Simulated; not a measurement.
**CuF2 under changes of volume**

One of the cells (16.882 Å³/atom); the others are scaled copies at fixed shape and fractional positions:

```
Cu F
1.0
     3.74701    0.00000    0.00000
     0.00000    3.74701    0.00000
     0.00000    0.00000    3.60731
Cu F
1 2
Direct
  0.00000 0.00000 0.00000
  0.00000 0.50000 0.00000
  0.50000 0.00000 0.00000
```

The cell comes from a database or a generator and needn't be the stable form of this composition.

* Program: an electronic-structure code
* Functional: PBEsol
* Potentials or basis: all-electron LAPW, scalar-relativistic
* Cutoff: 492 eV (chosen from the basis error)
* Basis error allowed: 0.001 eV/atom
* k mesh: 7 × 7 × 7
* Occupations: fermi-dirac, width 0.05 eV
* Spin: no spin polarisation

| volume (Å³/atom) | energy over the lowest point (meV/atom) | pressure (GPa) |
| --- | --- | --- |
| 15.869 | 1.31 | 1.5 |
| 16.207 | 0.00 | -0.2 |
| 16.545 | 2.10 | -1.7 |
| 16.882 | ? | ? |
| 17.220 | 15.03 | -4.3 |
| 17.558 | 25.22 | -5.3 |
| 17.895 | 37.51 | -6.3 |

Task: What does the run at 16.882 Å³/atom give?

Result: Energy over the lowest point 7.23 meV/atom; pressure -3.1 GPa.

Worked out: A Birch-Murnaghan fit of order 3 (a polynomial in V^(-2/3)) to the other rows has its minimum at 16.16 Å³/atom with B0 = V·E''(V) = 78 GPa and B' = 4.7 at fixed shape and positions, which overstates the stiffness. It gives 7.21 meV/atom at 16.882 Å³/atom, against the run's 7.23, and -dE/dV = -3.1 GPa, against -3.1.

Energies are extrapolated to zero smearing.

Caveats: an odd number of electrons without spin polarisation forces a metal; a magnetic or distorted state may lie lower; the run has no spin polarisation.

Time and hardware: 7 timed runs behind this (PBEsol single point; inputs of 3 atoms) took 11 to 14 s of wall time each (median 12 s), on 2 threads of AMD EPYC 7R43 (Zen 3). Launch command: `dft run input.yaml --threads 2 --pin off --max-ram 8192MiB --backend cpu --events-out ev --progress --plain --runs-dir out`. The hosts were shared with other jobs. The program was a development build.
